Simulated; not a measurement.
NbRu:

```
Ru Nb
1.0
     3.00000    0.00000    0.00000
     0.00000    3.00000    0.00000
     0.00000    0.00000    3.38000
Ru Nb
1 1
Cartesian
  1.5000 1.5000 1.6900
  0.0000 0.0000 0.0000
```

```yaml
Program: an electronic-structure code
Task: relaxation of cell and atoms
Functional: HF
Potentials_or_basis: built-in PAW
Cutoff: "420 eV (not typed: the program's choice for these potentials)"
k_mesh: 5 × 5 × 4
Occupations: fermi-dirac, width 0.05 eV
Spin: no spin polarisation
```

At the start: volume 15.21 Å³/atom.

Question: Where does the relaxation end?

Answer: It ends after 6 steps and the volume is 16.33 Å³/atom (+7.4 %); space group P4/mmm (No. 123, to 0.05 Å).

The path:
| step | energy change (eV) | largest force (eV/Å) | volume (Å³) |
| --- | --- | --- | --- |
| 1 | 0.0000 | 0.0000 | 30.42 |
| 2 | -0.1725 | 0.0000 | 34.37 |
| 3 | -0.2390 | 0.0000 | 32.87 |
| 4 | -0.2470 | 0.0000 | 32.73 |
| 5 | -0.2473 | 0.0000 | 32.67 |
| 6 | -0.2495 | 0.0000 | 32.67 |

Final structure:
```yaml
crystal:
  lattice:
    - [3.07849, 0.00000, 0.00000]
    - [0.00000, 3.07849, 0.00000]
    - [0.00000, 0.00000, 3.44678]
  atoms:
    - { symbol: Ru, position: [0.50000, 0.50000, 0.50000] }
    - { symbol: Nb, position: [0.00000, 0.00000, 0.00000] }
```

Caveat: the k mesh is coarse (spacing up to 0.46 Å⁻¹), so the values aren't converged, least of all with exact exchange; the plane-wave basis is chosen anew once the cell has moved, so the energies of steps on either side of that aren't comparable; the PAW data sets come from PBE, with cores solved anew for the run's functional, which leaves a small shift of forces and pressure.

The HF cell relaxation behind this (2 atoms in its input) took 1.8 min on one NVIDIA H100 GPU, with 2 threads of AMD EPYC 7R13 (Zen 3). The host was shared, and the program was a development build.
